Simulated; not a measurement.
Ca3P2O8 — electric field gradients

The cell is a COD entry, its atoms then relaxed with PBE in this cell.

Space group R-3m:H (No. 166); a = 5.2487, c = 18.6735 Å, γ = 120.00°.

```
site  Wyckoff  site symmetry       x       y       z
 Ca1       3a            -3m  0.0000  0.0000  0.0000
 Ca2       6c             3m  0.0000  0.0000  0.2033
   P       6c             3m  0.0000  0.0000  0.4050
  O6       6c             3m  0.0000  0.0000  0.3229
  O8      18h             .m  0.8387  0.1613  0.4331
```

One atom of each set is listed; the run and its k-mesh use a cell of 13 atoms with edges of 6.92, 6.92, 6.92 Å.

Level of theory: DFT, PBE, plane waves and PAW, scalar-relativistic, 420 eV cutoff, Γ-centred 5×5×5 k-points, Fermi–Dirac smearing 0.02 eV.

V_zz is the principal component of the electric field gradient with the largest magnitude, η = (V_xx − V_yy)/V_zz and C_Q = eQV_zz/h.

43Ca: I = 7/2, Q = -40.80 mb; ¹⁷O: I = 5/2, Q = -25.58 mb. Quadrupole moments are those of Pyykkö's year-2017 table.

Q: What field gradients does the calculation give at each kind of site?

A: 

| site | atoms | first shell | V_xx, V_yy, V_zz (10²¹ V/m²) | η | C_Q (MHz) |
| --- | --- | --- | --- | --- | --- |
| Ca1 | 1 | 6 O at 2.43 Å | 2.40, 2.40, -4.80 | 0.00 | 4.73 |
| Ca2 | 2 | 10 O at 2.23–2.69 Å | 1.96, 1.96, -3.93 | 0.00 | 3.87 |
| P | 2 | 4 O at 1.53–1.56 Å | 0.42, 0.42, -0.83 | 0.00 | – |
| O6 | 2 | 1 P at 1.53 Å, 1 Ca at 2.23 Å, angle 180°; also 3 Ca at 3.04 Å | -4.18, -4.18, 8.35 | 0.00 | -5.17 |
| O8 | 6 | 1 P at 1.56 Å; also 4 Ca at 2.43–2.69 Å | -2.82, -5.15, 7.96 | 0.29 | -4.93 |

An axis of threefold or higher order runs through Ca1, Ca2, P and O6, so V_zz lies along it and η is zero. At O8 V_zz points along its bond to P (within 2°).

P has no stable isotope with a ground-state quadrupole moment in the table, so no C_Q is given.

The run behind this (13 atoms in its input) took 23 s (wall time) on one thread of Intel Xeon Platinum 8488C (Sapphire Rapids). Command: `dft run input.yaml --threads 1 --pin off --max-ram 2560MiB --backend cpu --events-out ev --progress --plain --runs-dir out`. The host was shared with other jobs. The program was a development build.
